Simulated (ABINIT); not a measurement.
# ZrS (Fm-3m) in ABINIT: phonons at a zone-boundary q with LDA

Aim: the phonons at a zone-boundary q of ZrS with LDA.

Everything below comes from runs of ABINIT 10.8.3 (patched build). Logs are shortened: lines on timing, memory, paths and dates and some standing lists are left out, and cuts for length are marked. The log counts tension as positive stress, the text compression.

## Step 1: The undisturbed crystal

Symmetry: Fm-3m, No. 225, cubic system. Conventional cell: a = 5.250 Å, b = 5.250 Å, c = 5.250 Å, α = 90.00°, β = 90.00°, γ = 90.00°. Zr (site symmetry m-3m) is surrounded by 6 S at 2.62 Å. S (site symmetry m-3m) is surrounded by 6 Zr at 2.62 Å.

## Step 2: Phonons at a zone-boundary q, LDA (cell relaxed at zero pressure by an earlier run)

Contents of run.abi:

```
ndtset 2

pp_dirpath "./"
pseudos "Zr.upf, S.upf"

acell 3.6315430545 3.6315430545 3.6315430545 Angstrom
rprim
     0.0000000000     0.7071067812     0.7071067812
     0.7071067812     0.0000000000     0.7071067812
     0.7071067812     0.7071067812     0.0000000000
ntypat 2
znucl 40 16
natom 2
typat 1 2
chkprim 0
chksymtnons 0
tolsym 1.0e-6
xred
            0.0            0.0            0.0
            1/2            1/2            1/2

ecut 35.0
ecutsm 0.5

ngkpt 4 4 4
nshiftk 4
shiftk
     0.5000000000     0.5000000000     0.5000000000
     0.5000000000     0.0000000000     0.0000000000
     0.0000000000     0.5000000000     0.0000000000
     0.0000000000     0.0000000000     0.5000000000

ixc 7

nband 17
occopt 3
tsmear 0.05 eV

nstep 80

prteig 0
prtebands 0
prtwf 0
prtden 0
prtpot 0

kptopt1 1
tolvrs1 1.0e-15
prtwf1 1
tolwfr1 1.0e-14
nbdbuf1 4
nline1 6

rfphon2 1
rfatpol2 1 2
rfdir2 1 1 1
getwfk2 1
kptopt2 3
nqpt2 1
qpt2 1/2 0.0 1/2
tolvrs2 1.0e-8
```

Potentials or basis: PseudoDojo NC SR LDA v0.4.1 standard.

The run is started by

```sh
> mpirun --bind-to none -np 4 abinit run.abi > log 2>&1
```

run.abo:

```text
.Version 10.8.3 of ABINIT
 DATASET    1 : space group Fm -3 m (#225); Bravais cF (face-center cubic)
================================================================================
 Values of the parameters that define the memory need for DATASET  1.
     intxc =       0    ionmov =       0      iscf =       7    lmnmax =       6
     lnmax =       6     mgfft =      40  mpssoang =       3    mqgrid =    3001
     natom =       2  nloc_mem =       1    nspden =       1   nspinor =       1
    nsppol =       1      nsym =      48    n1xccc =    2501    ntypat =       2
    occopt =       3   xclevel =       1
       mpw =        2266          nfft =       64000          nkpt =          10
================================================================================
================================================================================

 DATASET    2 : space group Fm -3 m (#225); Bravais cF (face-center cubic)
================================================================================
 Values of the parameters that define the memory need for DATASET  2 (RF).
     intxc =       0      iscf =       7    lmnmax =       6     lnmax =       6
     mgfft =      40  mpssoang =       3    mqgrid =    3001     natom =       2
  nloc_mem =       1    nspden =       1   nspinor =       1    nsppol =       1
      nsym =      48    n1xccc =    2501    ntypat =       2    occopt =       3
   xclevel =       1
      nfft =       64000          nkpt =         256
================================================================================
================================================================================

--------------------------------------------------------------------------------
------------- Echo of variables that govern the present computation ------------
--------------------------------------------------------------------------------
 -outvars: echo values of preprocessed input variables --------
            acell      6.8626217874E+00  6.8626217874E+00  6.8626217874E+00 Bohr
              amu      9.12240000E+01  3.20660000E+01
          chkprim           0
      chksymtnons           0
             ecut      3.50000000E+01 Hartree
           ecutsm      5.00000000E-01 Hartree
           getwfk1          0
           getwfk2          1
              ixc           7
           jdtset        1    2
                       outvar_i_n : Printing only first  50 k-points.
           kptopt1          1
           kptopt2          3
         kptrlatt        4   -4    4     -4    4    4     -4   -4    4
          kptrlen      3.88208512E+01
            natom           2
            nband1         17
            nband2         17
           nbdbuf1          4
           nbdbuf2          2
           ndtset           2
            ngfft          40      40      40
             nkpt1         10
             nkpt2        256
            nline1          6
            nline2          4
             nqpt1          0
             nqpt2          1
            nstep          80
             nsym          48
           ntypat           2
                       prtocc : prtvol=0, do not print more k-points.
           occopt           3
        optdriver1          0
        optdriver2          1
           prtden           0
        prtebands           0
           prteig           0
            prtwf1          1
            prtwf2          0
              qpt1     0.00000000E+00  0.00000000E+00  0.00000000E+00
              qpt2     5.00000000E-01  0.00000000E+00  5.00000000E-01
           rfphon1          0
           rfphon2          1
            rprim      0.0000000000E+00  7.0710678120E-01  7.0710678120E-01
                       7.0710678120E-01  0.0000000000E+00  7.0710678120E-01
                       7.0710678120E-01  7.0710678120E-01  0.0000000000E+00
           shiftk      5.00000000E-01  5.00000000E-01  5.00000000E-01
          spgroup         225
           tolsym      1.00000000E-06
           tolvrs1     1.00000000E-15
           tolvrs2     1.00000000E-08
           tolwfr1     1.00000000E-14
           tolwfr2     0.00000000E+00
           tsmear      1.83746611E-03 Hartree
            typat      1  2
                       outvars : Printing only first  50 k-points.
           xangst      0.0000000000E+00  0.0000000000E+00  0.0000000000E+00
                       2.5678887201E+00  2.5678887201E+00  2.5678887201E+00
            xcart      0.0000000000E+00  0.0000000000E+00  0.0000000000E+00
[... 139 lines left out ...]
 Fermi (or HOMO) energy (hartree) =   0.44818   Average Vxc (hartree)=  -0.44497
 Eigenvalues (hartree) for nkpt=  10  k points:
 kpt#   1, nband= 17, wtk=  0.09375, kpt= -0.1250 -0.2500  0.0000 (reduced coord)
  -1.37638   -0.57589   -0.57055   -0.57022   -0.11570    0.21619    0.27028    0.27830
   0.38403    0.44713    0.46173    0.48603    0.52627    0.64793    0.77257    0.80791
   0.81671
      occupation numbers for kpt#   1
   2.00000    2.00000    2.00000    2.00000    2.00000    2.00000    2.00000    2.00000
   2.00000    1.27724    0.00125    0.00000    0.00000    0.00000    0.00000    0.00000
   0.00000
 prteigrs : prtvol=0 or 1, do not print more k-points.

--- !EnergyTerms
iteration_state     : {dtset: 1, }
comment             : Components of total free energy in Hartree
kinetic             :  1.86013606626278E+01
hartree             :  7.44904887225695E+00
xc                  : -1.32997072094952E+01
Ewald energy        : -5.06015029474144E+01
psp_core            :  2.16766105050268E+00
local_psp           : -3.29029607594027E+01
non_local_psp       :  6.72727448585751E+00
internal            : -6.18588258450674E+01
'-kT*entropy'       : -4.13058393020910E-04
total_energy        : -6.18592389034604E+01
total_energy_eV     : -1.68327564268448E+03
band_energy         : -4.21269307959483E+00
...

 Cartesian components of stress tensor (hartree/bohr^3)
  sigma(1 1)=  5.03507508E-06  sigma(3 2)=  0.00000000E+00
  sigma(2 2)=  5.03507508E-06  sigma(3 1)=  0.00000000E+00
  sigma(3 3)=  5.03507508E-06  sigma(2 1)=  0.00000000E+00

-Cartesian components of stress tensor (GPa)         [Pressure= -1.4814E-01 GPa]
- sigma(1 1)=  1.48137023E-01  sigma(3 2)=  0.00000000E+00
- sigma(2 2)=  1.48137023E-01  sigma(3 1)=  0.00000000E+00
- sigma(3 3)=  1.48137023E-01  sigma(2 1)=  0.00000000E+00

================================================================================
== DATASET  2 ==================================================================

--- !DatasetInfo
iteration_state: {dtset: 2, }
dimensions: {natom: 2, nkpt: 256, mband: 17, nsppol: 1, nspinor: 1, nspden: 1, mpw: 2266, }
cutoff_energies: {ecut:  35.0, pawecutdg:  -1.0, }
electrons: {nelect:   1.80000000E+01, charge:   0.00000000E+00, occopt:   3.00000000E+00, tsmear:   1.83746611E-03, }
meta: {optdriver: 1, rfphon: 1, }
...

 mkfilename : getwfk/=0, take file _WFK from output of DATASET   1.

 Exchange-correlation functional for the present dataset will be:
  LDA: Perdew-Wang 92 LSD fit to Ceperley-Alder data - ixc=7
  J.P.Perdew and Y.Wang, PRB 45, 13244 (1992)

 Real(R)+Recip(G) space primitive vectors, cartesian coordinates (Bohr,Bohr^-1):
 R(1)=  0.0000000  4.8526064  4.8526064  G(1)= -0.1030374  0.1030374  0.1030374
 R(2)=  4.8526064  0.0000000  4.8526064  G(2)=  0.1030374 -0.1030374  0.1030374
 R(3)=  4.8526064  4.8526064  0.0000000  G(3)=  0.1030374  0.1030374 -0.1030374
 Unit cell volume ucvol=  2.2853630E+02 bohr^3
 Angles (23,13,12)=  6.00000000E+01  6.00000000E+01  6.00000000E+01 degrees
 setup1 : take into account q-point for computing boxcut.

 getcut: wavevector=  0.5000  0.0000  0.5000  ngfft=  40  40  40
         ecut(hartree)=     35.000   => boxcut(ratio)=   2.13461
--------------------------------------------------------------------------------

 ==>  initialize data related to q vector <==

 The list of irreducible perturbations for this q vector is:
    1)    idir= 1    ipert=   1
    2)    idir= 2    ipert=   1
    3)    idir= 1    ipert=   2
    4)    idir= 2    ipert=   2

================================================================================

 The perturbation idir=   3  ipert=   1 is
 symmetric of a previously calculated perturbation.
 So, its SCF calculation is not needed.

 The perturbation idir=   3  ipert=   2 is
 symmetric of a previously calculated perturbation.
 So, its SCF calculation is not needed.

--------------------------------------------------------------------------------
 Perturbation wavevector (in red.coord.)   0.500000  0.000000  0.500000
 Perturbation : displacement of atom   1   along direction   1
 Found     2 symmetries that leave the perturbation invariant.
 symkpt : the number of k-points, thanks to the symmetries,
 is reduced to   128 .
[... 166 lines left out ...]
 2DEtotal=    0.4230656588E+01 Ha. Also 2DEtotal=    0.115122030492E+03 eV
    (2DErelax=   -3.4677194808E+02 Ha. 2DEnonrelax=    3.5100260467E+02 Ha)
    (  non-var. 2DEtotal :    4.2306580038E+00 Ha)

================================================================================

 ---- first-order wavefunction calculations are completed ----

 ==> Compute Derivative Database <==

  Dynamical matrix, in cartesian coordinates,
   if specified in the inputs, asr has been imposed
     j1       j2             matrix element
  dir pert dir pert     real part    imaginary part

   1    1   1    1         0.0554935502        -0.0000000002
   1    1   1    2         0.0797336137         0.0000000091

   2    1   2    1         0.0354450808        -0.0000000004
   2    1   2    2        -0.1042743215        -0.0000000111
[... 10 lines left out ...]
   3    2   3    1         0.0797335556        -0.0000000053
   3    2   3    2         0.0898313315        -0.0000000008

  Phonon wavevector (reduced coordinates) :  0.50000  0.00000  0.50000
 Phonon energies in Hartree :
  -5.446724E-04 -2.695524E-04 -2.695524E-04  1.393984E-03  1.393984E-03
   1.551546E-03
 Phonon frequencies in cm-1    :
  -1.195418E+02 -5.915991E+01 -5.915991E+01  3.059441E+02  3.059441E+02
   3.405249E+02

== END DATASET(S) ==============================================================
================================================================================

 -outvars: echo values of variables after computation  --------
            acell      6.8626217874E+00  6.8626217874E+00  6.8626217874E+00 Bohr
           etotal1    -6.1859238903E+01
           etotal2     4.2306565881E+00
            fcart1    -0.0000000000E+00 -0.0000000000E+00 -0.0000000000E+00
                      -0.0000000000E+00 -0.0000000000E+00 -0.0000000000E+00
            fcart2     0.0000000000E+00  0.0000000000E+00  0.0000000000E+00
                       0.0000000000E+00  0.0000000000E+00  0.0000000000E+00
            rprim      0.0000000000E+00  7.0710678120E-01  7.0710678120E-01
                       7.0710678120E-01  0.0000000000E+00  7.0710678120E-01
                       7.0710678120E-01  7.0710678120E-01  0.0000000000E+00
           strten1     5.0350750821E-06  5.0350750821E-06  5.0350750821E-06
                       0.0000000000E+00  0.0000000000E+00  0.0000000000E+00
           strten2     0.0000000000E+00  0.0000000000E+00  0.0000000000E+00
                       0.0000000000E+00  0.0000000000E+00  0.0000000000E+00
           xangst      0.0000000000E+00  0.0000000000E+00  0.0000000000E+00
                       2.5678887201E+00  2.5678887201E+00  2.5678887201E+00
             xred      0.0000000000E+00  0.0000000000E+00  0.0000000000E+00
                       5.0000000000E-01  5.0000000000E-01  5.0000000000E-01
 Calculation completed.
```

Wall time 90 s (4 MPI ranks of AMD EPYC 9R45 (Zen 5), shared host); peak memory 0.64 GiB.

Results:

- Free energy: -1683.2756 eV
- Pressure: -0.1 GPa
- Highest phonon frequency at the q point run: 341 cm⁻¹
- Most unstable mode: 120i cm⁻¹

Phonon frequencies in cm⁻¹ (negative: imaginary):
```csv
q point,frequencies
"(0.500, 0.000, 0.500)",-120 -59 -59 306 306 341
```

Caveat: the mesh is coarse for a metal's response; some modes are imaginary.
